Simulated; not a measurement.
## MgTe: energy along a strain

MgTe, P6_3/mmc, a = 4.137 Å, c = 6.744 Å. This isn't the usual stable structure of the compound. The program: LDA, PAW, 420 eV, Γ-centred 9×9×4 mesh on 4 atoms, Gaussian smearing 0.05 eV; no spin polarisation. Cell vectors (Å): 4.137 0.000 0.000; -2.068 3.582 0.000; 0.000 0.000 6.744. The cell is strained by x per cent times the pattern (1 -1 0 0 0 0) in the order xx yy zz yz xz xy (engineering shears), with fractional coordinates held. y is the free energy over the start, V0 = 24.986 Å³/atom.

| x (%) | y (meV/atom) |
| --- | --- |
| -4.00 | ? |
| -3.00 | 7.17 |
| -2.00 | 3.14 |
| 0.00 | 0.00 |
| 1.00 | 0.75 |
| 3.00 | 6.68 |
| 4.00 | 11.79 |

Task: Fit y = c2 x² + c3 x³ to the other rows, get the stiffness along the pattern, and predict the missing energy.

Result: Least squares on the rows shown. y = 0.7703 x² − 0.008528 x³. The clamped-ion stiffness p·C·p = 2 × 7.703 eV × 160.2 / 24.986 Å³ = 99 GPa. At x = -4.00 the fit asked for gives 12.87 meV/atom. The run gave 12.95 meV/atom, so the fit is 0.08 meV/atom too low, a small miss on the scale of the series.

Timing: 7 of the runs behind this (LDA single point; inputs of 4 atoms) took 5.4 to 11 s of wall time each (median 11 s), on one thread (processor not recorded). The program was a development build.
